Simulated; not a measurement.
# ZrN: frozen-core PAW against all-electron methods

```yaml
crystal:
  lattice:
    - [0.06853, 2.31849, 2.31849]
    - [2.31849, 0.06853, 2.31849]
    - [2.31849, 2.31849, 0.06853]
  atoms:
    - { symbol: Zr, position: [0.00000, 0.00000, 0.00000] }
    - { symbol: N, position: [0.50000, 0.50000, 0.50000] }
```

Atoms are numbered in the order listed.

The cell is COD entry 4303945, as deposited and not checked against the literature; nothing was relaxed. The listed cell was then made from it by scaling, straining or moving an atom.

Spin polarisation is left out, and whether a magnetic state lies lower isn't shown here.

Methods: DFT, PBE, PAW with the program's default frozen-core files, scalar-relativistic; DFT, PBE, all-electron PAW with datasets made for the crystal, scalar-relativistic; DFT, PBE, all-electron LAPW, scalar-relativistic.

For PAW: a Γ-centred 9×9×9 k mesh, Fermi–Dirac smearing of 0.01 eV, cutoff 420 eV, no spin polarisation. The crystal-made all-electron datasets (AE datasets) take a cutoff of 320 eV at this cell. LAPW targets a basis error of 0.25 meV/atom. The runs share mesh, smearing and spin set-up. Plane-wave (PAW) pressures include the program's estimate of the Pulay term.

Stress and pressure are positive in compression.

The change that made this cell: equal xy, yz and zx engineering shear strains of +3 %.

No spin–orbit coupling: at heavy atoms the gradients can be off by tens of per cent for that reason.

In a metal, gradients converge slowly with the k mesh: the values move by tens of per cent from one mesh to another, at times in sign, so only the comparison on one mesh counts.

```
                             quantity    PAW  AE datasets   LAPW
                       pressure (GPa)   4.57         4.61   4.61
                      stress yz (GPa)  -3.62        -3.62  -3.62
                      stress xz (GPa)  -3.62        -3.62  -3.62
                      stress xy (GPa)  -3.62        -3.62  -3.62
field gradient Vzz at Zr1 (10²¹ V/m²)  -1.24        -1.24      –
```

Run times: 3 timed runs behind this (inputs of 2 atoms) took 2.8 to 21 s of wall time each, on one thread of Arm Neoverse V2. Launch command: `dft run input.yaml --threads 1 --pin off --max-ram 3072MiB --backend cpu --events-out ev --progress --plain --runs-dir out`. The hosts were shared, and the program was a development build.
